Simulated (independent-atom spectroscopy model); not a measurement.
**Photoelectron survey of Sc₂ZnS₄**

Material: Sc₂ZnS₄, density 3.254 g/cm³ (from a DFT-relaxed cell). Simulated without chemical shifts from Dirac-Slater cross sections, dipole angular factors and TPP-2M paths; analyser transmission is flat. The TPP-2M gap parameter is set to 0, which shortens the paths if the solid is an insulator. Listed are full shells bound by more than 14 eV, with kinetic energy above 150 eV and area above 1 % of the strongest (a doublet is listed only if both partners pass the cuts on binding and kinetic energy, and then whole if its stronger partner passes 1 %); Auger lines and the 2s levels of N, O and F are left out, and shallow levels are bands in real solids.

Conditions: photon energy 1253.6 eV, 54.7° between source and analyser.

Peaks as binding energy (eV) (assignment, relative intensity): 28.3 (Sc 3p, 20.1), 51.1 (Sc 3s, 11.1), 88.6 (Zn 3p3/2, 26.2), 91.4 (Zn 3p1/2, 13.5), 139.8 (Zn 3s, 13.0), 162.5 (S 2p3/2, 66.4), 163.6 (S 2p1/2, 33.9), 230.9 (S 2s, 70.6), 398.7 (Sc 2p3/2, 100.0), 403.6 (Sc 2p1/2, 51.2), 498.0 (Sc 2s, 55.0), 1021.8 (Zn 2p3/2, 88.0), 1044.9 (Zn 2p1/2, 42.5).

Task: How do the shares of the listed intensity compare with the atomic fractions?

Result: Sc: 40.1 % of the intensity, 28.6 % of the atoms; Zn: 31.0 % of the intensity, 14.3 % of the atoms; S: 28.9 % of the intensity, 57.1 % of the atoms. Subshell cross sections and mean free paths differ from peak to peak.
